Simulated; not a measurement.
**GaP with Zn replacing Ga: gradients before and after relaxing the atoms**

Start: a supercell of GaP (zinc blende type, F-43m) built from a structure deposited in the COD, with all atoms left at the host's positions.

Space group F-43m (No. 216); a = 16.3515 Å.

```
site  Wyckoff  site symmetry       x       y       z
  Zn       4a           -43m  0.0000  0.0000  0.0000
 Ga2      48h            ..m  0.1667  0.0000  0.1667
 Ga5      16e            .3m  0.3333  0.8333  0.1667
 Ga9      16e            .3m  0.6667  0.6667  0.3333
Ga15      24f           2.mm  0.5000  0.6667  0.5000
 P28      16e            .3m  0.0833  0.9167  0.0833
 P29      24g           2.mm  0.2500  0.9167  0.2500
 P33      48h            ..m  0.5833  0.7500  0.4167
 P41      16e            .3m  0.4167  0.5833  0.4167
 P54       4c           -43m  0.7500  0.2500  0.7500
```

One atom of each set is listed; the run and its k-mesh use a cell of 54 atoms with edges of 11.56, 11.56, 11.56 Å.

Computed with an electronic-structure code: DFT, PBE, plane waves and PAW, scalar-relativistic, 420 eV cutoff, Γ-centred 2×2×2 k-points, Fermi–Dirac smearing 0.01 eV, cell charge -1.

The largest force at the start is 0.38 eV/Å. Relaxing the ions at fixed cell moves them by 0.032 Å at most (atom 16, Ga) and 0.017 Å rms.

| site | moved (Å) | first shell before | first shell after | V_zz before (10²¹ V/m²) | η before |
| --- | --- | --- | --- | --- | --- |
| Zn | 0.000 | 4 P at 2.36 Å | 4 P at 2.34 Å | 0.00 | – |
| Ga2 | 0.032 | 4 P at 2.36 Å | 4 P at 2.34–2.37 Å | -1.31 | 0.39 |
| Ga5 | 0.008 | 4 P at 2.36 Å | 4 P at 2.36–2.37 Å | 0.34 | 0.00 |
| Ga9 | 0.006 | 4 P at 2.36 Å | 4 P at 2.36–2.37 Å | 0.28 | 0.00 |
| Ga15 | 0.008 | 4 P at 2.36 Å | 4 P at 2.36–2.37 Å | -0.17 | 0.88 |
| P28 | 0.021 | 1 Zn at 2.36 Å, 3 Ga at 2.36 Å | 3 Ga at 2.34 Å, 1 Zn at 2.34 Å | -3.95 | 0.00 |
| P29 | 0.006 | 4 Ga at 2.36 Å | 4 Ga at 2.36 Å | -0.80 | 0.45 |
| P33 | 0.009 | 4 Ga at 2.36 Å | 4 Ga at 2.36–2.37 Å | 0.38 | 0.38 |
| P41 | 0.001 | 4 Ga at 2.36 Å | 4 Ga at 2.37 Å | -0.062 | 0.00 |

Problem. How do the gradients change?

Solution. 

| site | V_zz after | η after | change of V_zz |
| --- | --- | --- | --- |
| Zn | 0.00 | – | 0.00 |
| Ga2 | -1.96 | 0.37 | -0.65 |
| Ga5 | 0.41 | 0.00 | +0.07 |
| Ga9 | 0.28 | 0.00 | 0.00 |
| Ga15 | 0.34 | 0.90 | – |
| P28 | -3.63 | 0.00 | +0.32 |
| P29 | -0.50 | 0.69 | +0.30 |
| P33 | 0.25 | 0.86 | -0.13 |
| P41 | -0.029 | 0.00 | +0.03 |

The largest change of V_zz along a kept axis is on Ga2, from -1.31 to -1.96. In per cent, |V_zz| changes by +49 on Ga, -37 to -8 on P (all sites that start above 0.5). Where |V_zz| stays above 0.1 and the axes keep their order, η moves most on P33, from 0.38 to 0.86. On Ga15 the largest principal value lies along another axis in the second run, so the two V_zz can't be compared directly. Other sites without a gradient aren't listed.

The defect repeats with the cell of 54 atoms, so it feels its images: sites between two images don't show the values beside a lone defect, and zeros or small values of η there can come from the images' arrangement. A uniform background compensates the cell's charge.
Before: The neighbours have not yet relaxed around the defect (largest force 0.38 eV/Å), so a real crystal will differ.
After: The relaxation keeps the site symmetry -43m of the start, so the impurity can't leave its site; a start off the site could end lower.

Timing: of two timed runs behind this (inputs of 54 atoms), the shorter took 34 s of wall time and the longer 61 s, on 4 threads of Arm Neoverse V2. Launch command: `dft run input.yaml --threads 4 --pin off --max-ram 8192MiB --backend cpu --events-out ev --progress --plain --runs-dir out`. The machines were shared, so the times are rough. The program was a development build.
